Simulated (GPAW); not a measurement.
# MgAl2C2 (P-3m1) in GPAW: notebook

One crystal, MgAl2C2, is run at these levels: RPBE, revPBE, BLYP; tasks: band structure.

All numbers are computed with GPAW 26.7.0; they aren't measurements. Logs are shortened: lines on timing, memory, paths and dates and some standing lists are left out, and cuts for length are marked. The log counts tension as positive stress, the text compression.

## Step 1: The structure

The structure is trigonal, space group P-3m1 (No. 164). The conventional cell has a = 3.377 Å, b = 3.377 Å, c = 5.817 Å, α = 90.00°, β = 90.00°, γ = 120.00°. Al (site symmetry 3m) is surrounded by 4 C at 2.06 to 2.08 Å. Mg (site symmetry -3m) is surrounded by 6 C at 2.49 Å. C (site symmetry 3m) has 4 Al at 2.06 to 2.08 Å as nearest neighbours.

## Step 2: Band structure, RPBE

run.py

```python
from ase.dft.bandgap import bandgap
from ase.io import read, write
from ase.units import GPa
from gpaw import GPAW, PW

atoms = read('MgAl2C2.xyz')

calc = GPAW(mode=PW(800),
            xc='RPBE',
            kpts={'size': (7, 7, 4), 'gamma': True},
            occupations={'name': 'fermi-dirac', 'width': 0.05},
            nbands=24,
            convergence={'density': 1e-05, 'energy': 1e-05},
            maxiter=150,
            txt='gpaw.txt')
atoms.calc = calc
energy = atoms.get_potential_energy()
forces = atoms.get_forces()
stress = atoms.get_stress()
calc.write('gs.gpw')
write('result.traj', atoms)
print(f'Energy: {energy:.6f} eV')
print('Forces (eV/A):')
print(forces.round(4))
print('Stress (GPa):', (stress / GPa).round(3))
print('Fermi level:', round(calc.get_fermi_level(), 4), 'eV')
print(f'Gap: {bandgap(calc)[0]:.4f} eV, direct: {bandgap(calc, direct=True)[0]:.4f} eV')

path = atoms.cell.bandpath('GMKGALHA,LM,KH', npoints=100, eps=1e-4)
bs_calc = calc.fixed_density(kpts=path, symmetry='off', nbands=37,
                             convergence={'bands': 'CBM+6.0', 'eigenstates': 1e-6}, txt='bands.txt')
bs = bs_calc.band_structure()
bs.write('bs.json')
print(f'Gap on the path: {bandgap(bs_calc)[0]:.4f} eV')
```

MgAl2C2.xyz

```xyz
5
Lattice="3.3770000000 0.0000000000 0.0000000000 -1.6885000000 2.9245677886 0.0000000000 0.0000000000 0.0000000000 5.8170000000" Properties=species:S:1:pos:R:3 pbc="T T T"
Al     1.6885000002      0.9748559294      3.6222459000
Al    -0.0000000002      1.9497118592      2.1947541000
Mg     0.0000000000      0.0000000000      0.0000000000
C      1.6885000002      0.9748559294      1.5438318000
C     -0.0000000002      1.9497118592      4.2731682000
```

Potentials or basis: the program's PAW data sets (release 1.2.1) made for this functional, pw.

Launch:

```
$ OMP_NUM_THREADS=1 python run.py
```

gpaw.txt:

```text
__  _  _
 | _ |_)|_||  |
 |__||  | ||/\| - 26.7.0

Input parameters:
  mode=PW(ecut=800.0),
  convergence={'density': 1e-05, 'energy': 1e-05},
  kpts=MonkhorstPack(size=(7, 7, 4), gamma=True),
  maxiter=150,
  nbands=24,
  occupations=Occupations(name='fermi-dirac', width=0.05),
  xc=XC(name='RPBE')

Diagonalizing LCAO Hamiltonian
Converting LCAO to pw mode

         C
            Al
         Al

            C

       Mg

Atoms  # Å, Bohr magnetons
|   | symbol |         x |        y |        z |    initial magnetic moments |
|---|--------|-----------|----------|----------|-----------------------------|
| 0 |     Al |  1.688500 | 0.974856 | 3.622246 | ( 0.0000,  0.0000,  0.0000) |
| 1 |     Al | -0.000000 | 1.949712 | 2.194754 | ( 0.0000,  0.0000,  0.0000) |
| 2 |     Mg |  0.000000 | 0.000000 | 0.000000 | ( 0.0000,  0.0000,  0.0000) |
| 3 |      C |  1.688500 | 0.974856 | 1.543832 | ( 0.0000,  0.0000,  0.0000) |
| 4 |      C | -0.000000 | 1.949712 | 4.273168 | ( 0.0000,  0.0000,  0.0000) |

Unit cell  # Å
| periodic |         x |        y |        z |  lengths |     angles |
|----------|-----------|----------|----------|----------|------------|
|      yes |  3.377000 | 0.000000 | 0.000000 | 3.377000 |  90.000000 |
|      yes | -1.688500 | 2.924568 | 0.000000 | 3.377000 |  90.000000 |
|      yes |  0.000000 | 0.000000 | 5.817000 | 5.817000 | 120.000000 |

Number of symmetries: 12
Symmetry operations  # r_c * U_cc + t_c -> r_c
|    | kind |            matrix            |
|----|------|------------------------------|
|  0 |  σ   |  1, 1, 0,  0,-1, 0,  0, 0, 1 |
|  1 |  S6  |  1, 1, 0, -1, 0, 0,  0, 0,-1 |
|  2 |  E   |  1, 0, 0,  0, 1, 0,  0, 0, 1 |
|  3 |  C2  |  1, 0, 0, -1,-1, 0,  0, 0,-1 |
|  4 |  C2  |  0, 1, 0,  1, 0, 0,  0, 0,-1 |
|  5 |  C3  |  0, 1, 0, -1,-1, 0,  0, 0, 1 |
|  6 |  S6  |  0,-1, 0,  1, 1, 0,  0, 0,-1 |
|  7 |  σ   |  0,-1, 0, -1, 0, 0,  0, 0, 1 |
|  8 |  σ   | -1, 0, 0,  1, 1, 0,  0, 0, 1 |
|  9 |  i   | -1, 0, 0,  0,-1, 0,  0, 0,-1 |
| 10 |  C3  | -1,-1, 0,  1, 0, 0,  0, 0, 1 |
| 11 |  C2  | -1,-1, 0,  0, 1, 0,  0, 0,-1 |

BZ-sampling:
  Number of BZ points: 196
  Number of IBZ points: 28

  Monkhorst-Pack size: [7, 7, 4]
  Monkhorst-Pack shift: [0.0, 0.0, 0.125]

K-points  # in reciprocal-cell coordinates
|     |                                coordinates |     weight |
|-----|--------------------------------------------|------------|
|   0 | (  0.00000000,   0.00000000,   0.00000000) | 0.00510204 |
|   1 | (  0.00000000,   0.00000000,   0.25000000) | 0.01020408 |
|   2 | (  0.00000000,   0.00000000,   0.50000000) | 0.00510204 |
|   3 | (  0.14285714,   0.00000000,  -0.25000000) | 0.03061224 |
|   4 | (  0.14285714,   0.00000000,   0.00000000) | 0.03061224 |
|   5 | (  0.14285714,   0.00000000,   0.25000000) | 0.03061224 |
|   6 | (  0.14285714,   0.00000000,   0.50000000) | 0.03061224 |
|   7 | (  0.28571429,  -0.14285714,   0.00000000) | 0.03061224 |
|   8 | (  0.28571429,  -0.14285714,   0.25000000) | 0.06122449 |
|   9 | (  0.28571429,  -0.14285714,   0.50000000) | 0.03061224 |
| ... |                                            |            |
|  27 | (  0.42857143,   0.42857143,   0.50000000) | 0.03061224 |

Plane wave coefficients: 2985
Cutoff: 800.0 eV

Spin-components: 1 (collinear spins)
Bands:           24
Projectors:      25
Spin-degeneracy: 2
Datatype:        complex128

Parallelization:
  kpt:    1
  domain: 1
  band:   1

Density:
  Valence electrons: 24.0
  Components: 1
  Grid points: [24 24 40]
  Charge: 0.0  # |e|

Potential:
  Grid points: [24 24 40]

species:
  Al:
    name:    Aluminium
    Z:       13.0
    valence: 3
    core:    10
    charge:  0.0  # [|e|]
    compensation charges:
      type: gauss
      rc: 0.34  # [Å]
      lmax: 2
    cutoffs:
      filter: 1.91  # [Å]
      core: 2.36  # [Å]
    projectors
    | kind |    occ | energy [eV] | rcut [Å] |
    |------|--------|-------------|----------|
    |   3s |  2.000 |      -7.732 |    1.085 |
    |   3p |  1.000 |      -2.717 |    1.085 |
    |    s |        |      19.479 |    1.085 |
    |    p |        |      24.495 |    1.085 |
    |    d |        |       0.000 |    1.085 |

    Using partial waves for Al as LCAO basis

  Mg:
    name:    Magnesium
    Z:       12.0
    valence: 10
    core:    2
    charge:  0.0  # [|e|]
    compensation charges:
      type: gauss
      rc: 0.33  # [Å]
      lmax: 2
    cutoffs:
      filter: 1.86  # [Å]
      core: 0.54  # [Å]
    projectors
    | kind |    occ | energy [eV] | rcut [Å] |
    |------|--------|-------------|----------|
    |   2s |  2.000 |     -80.012 |    1.090 |
    |   3s |  2.000 |      -4.684 |    1.090 |
    |   2p |  6.000 |     -46.607 |    1.085 |
    |   3p |  0.000 |      -1.360 |    1.085 |
    |    d |        |       0.000 |    1.037 |

    Using partial waves for Mg as LCAO basis

  C:
    name:    Carbon
    Z:       6.0
    valence: 4
    core:    2
    charge:  0.0  # [|e|]
    compensation charges:
      type: gauss
      rc: 0.20  # [Å]
      lmax: 2
    cutoffs:
      filter: 1.14  # [Å]
      core: 1.14  # [Å]
    projectors
    | kind |    occ | energy [eV] | rcut [Å] |
    |------|--------|-------------|----------|
    |   2s |  2.000 |     -13.815 |    0.635 |
    |   2p |  2.000 |      -5.254 |    0.635 |
    |    s |        |      13.396 |    0.635 |
    |    p |        |      21.957 |    0.635 |
    |    d |        |       0.000 |    0.635 |

    Using partial waves for C as LCAO basis

Reference energy: -20724.584489  # eV

eigensolver:
  PPCG
  Converge bands: occupied
  niter=2

density mixing:
  MSR1-Mixer
  Pratt-step length: 0.05
  Maximum mixing coefficient: 0.75
  Old densities: 10
  SVD Regularization: 0.005
  Good broyden scale: 1.0
  Trust region scale: 1.0
  Backstep threshold: 4.0
  History deletion threshold: 6.0
  Fourier metric: weight=20.0, sigma=0.015

occupation numbers:
  Fermi-Dirac:
    width: 0.0500  # eV

poisson solver:
  ecut: 6400.0  # eV

xc functional:
  name: RPBE with 2 nearest neighbor stencil

convergence criteria:
- Maximum integral of absolute [dens]ity change: 1e-05 electrons / valence electron
- Maximum [total energy] change in last 3 cyles: 1e-05 eV / valence electron
- Maximum integral of absolute [eigenst]ate change: 4e-08 eV^2 / valence electron
maximum number of iterations: 150

SCF iterations
|iter     | |      energy | eigst |  dens |
|---------|-|-------------|-------|-------|
|iter:   1| |  -28.824949 | +0.31 |       |
|iter:   2| |  -28.020590 | -1.60 | -0.72 |
|iter:   3| |  -25.597947 | -0.94 | -0.77 |
|iter:   4| |  -25.625096 | -2.41 | -1.43 |
|iter:   5| |  -25.639090 | -2.87 | -1.73 |
|iter:   6| |  -25.635642 | -3.67 | -2.17 |
|iter:   7| |  -25.635691 | -5.49 | -3.06 |
|iter:   8| |  -25.635702c| -6.34 | -3.46 |
|iter:   9| |  -25.635702c| -7.55c| -4.29 |
|iter:  10| |  -25.635702c| -7.72c| -5.08c|

Converged in 10 steps
Energy contributions relative to reference atoms: (reference = -20724.584489)

Energy contributions:
  Kinetic:          33.355191
  Coulomb:         -23.717530
  Zero:              0.011427
  External:          0.000000
  Xc:              -35.284790
  Entropy:          -0.000000
  Spinorbit:         0.000000
  ----------------------------
  Free energy:     -25.635702
  Extrapolated:    -25.635702

dipole moment: (-2.412624, -4.178787, -8.311657)  # |e|*Ang

Fermi level: 7.912
Eigenvalues  # (at kpt = [0.000, 0.000, 0.000])
| band index |      eig [eV] | occ [0-2] |
|------------|---------------|-----------|
|          0 |       -68.271 |     2.000 |
|        ... |               |           |
|          4 |        -6.347 |     2.000 |
|          5 |        -3.622 |     2.000 |
|          6 |         0.648 |     2.000 |
|          7 |         6.110 |     2.000 |
|          8 |         6.110 |     2.000 |
|          9 |         6.581 |     2.000 |
[... 8 lines left out ...]
|         18 |        14.971 |     0.000 |
|         19 |        15.784 |     0.000 |
|        ... |               |           |
|         23 |        18.987 |     0.000 |

Gap: 1.659 eV
Transition (v -> c):
  (s=0, k=0, n=11, [0.00, 0.00, 0.00]) -> (s=0, k=18, n=12, [0.43, 0.00, -0.25])
Direct/indirect transitions are different
Direct gap: 2.568 eV
Transition at: (s=0, k=18, n=11, [0.43, 0.00, -0.25])

Forces  # eV/Ang
|        x |        y |        z |
|----------|----------|----------|
|  0.00000 | -0.00000 |  3.13349 |  # Al   0
| -0.00000 |  0.00000 | -3.13349 |  # Al   1
|  0.00000 |  0.00000 |  0.00000 |  # Mg   2
|  0.00000 |  0.00000 |  0.61142 |  # C    3
|  0.00000 | -0.00000 | -0.61142 |  # C    4

Stress tensor  # eV/Ang^3
|         x |         y |         z |
|-----------|-----------|-----------|
| -0.047495 |  0.000000 |  0.000000 |
|  0.000000 | -0.047495 |  0.000000 |
|  0.000000 |  0.000000 | -0.030084 |

# Writing to gs.gpw (mode='')
```

bands.txt:

```text
Diagonalizing LCAO Hamiltonian
Converting LCAO to pw mode
convergence criteria:
- Maximum integral of absolute [eigenst]ate change: 1e-06 eV^2 / valence electron
maximum number of iterations: 150

SCF iterations
|iter     | |      energy | eigst |  dens |
|---------|-|-------------|-------|-------|
|iter:   1| |             | +1.13 |       |
[... 105 lines left out ...]
         [0.33333333, 0.33333333, 0.        ],
         [0.33333333, 0.33333333, 0.07142857],
         [0.33333333, 0.33333333, 0.14285714],
         [0.33333333, 0.33333333, 0.21428571],
         [0.33333333, 0.33333333, 0.28571429],
         [0.33333333, 0.33333333, 0.35714286],
         [0.33333333, 0.33333333, 0.42857143],
         [0.33333333, 0.33333333, 0.5       ]])),
  maxiter=150,
  nbands=37,
  occupations=Occupations(name='fermi-dirac', width=0.05),
  symmetry=Symmetry(point_group=False, time_reversal=False),
  xc=XC(name='RPBE')
```

Wall time 1.8 min (1 thread of AMD EPYC 7R43 (Zen 3), shared host); peak memory 0.51 GiB.

Results:

* Free energy: -25.6357 eV
* Pressure: 6.7 GPa
* Largest force: 3.133 eV/Å
* Band gap on the k mesh: 1.66 eV, indirect (least direct gap 2.57 eV)
* Band gap along the path: 1.61 eV, indirect (least direct gap 2.61 eV)

Forces on the atoms (eV/Å):
```
Al   0.000  0.000  3.133
Al   0.000  0.000 -3.133
Mg   0.000  0.000  0.000
C    0.000  0.000  0.611
C    0.000  0.000 -0.611
```

Stress tensor (GPa, compression positive):
```
7.61 0.00 0.00
0.00 7.61 0.00
0.00 0.00 4.82
```

Levels at the corners of the path, in eV from the valence-band top:
```tsv
point	band 10	band 11	band 12	band 13	band 14	band 15
Γ	-0.51	0.00	0.00	3.35	4.68	6.67
M	-2.53	-2.22	-0.79	1.87	4.75	4.77
K	-3.05	-2.64	-2.64	2.17	6.29	6.29
Γ	-0.51	0.00	0.00	3.35	4.68	6.67
A	-0.84	-0.19	-0.19	4.38	5.38	6.54
L	-1.96	-1.68	-1.12	1.69	3.86	4.47
H	-3.75	-1.21	-1.21	3.77	3.77	3.81
A	-0.84	-0.19	-0.19	4.38	5.38	6.54
L	-1.96	-1.68	-1.12	1.69	3.86	4.47
M	-2.53	-2.22	-0.79	1.87	4.75	4.77
K	-3.05	-2.64	-2.64	2.17	6.29	6.29
H	-3.75	-1.21	-1.21	3.77	3.77	3.81
```

Caveat: forces of over 1 eV/Å show positions far from the minimum, so gaps and moduli don't describe the material at rest.

(Continued in part 2 of 2.)
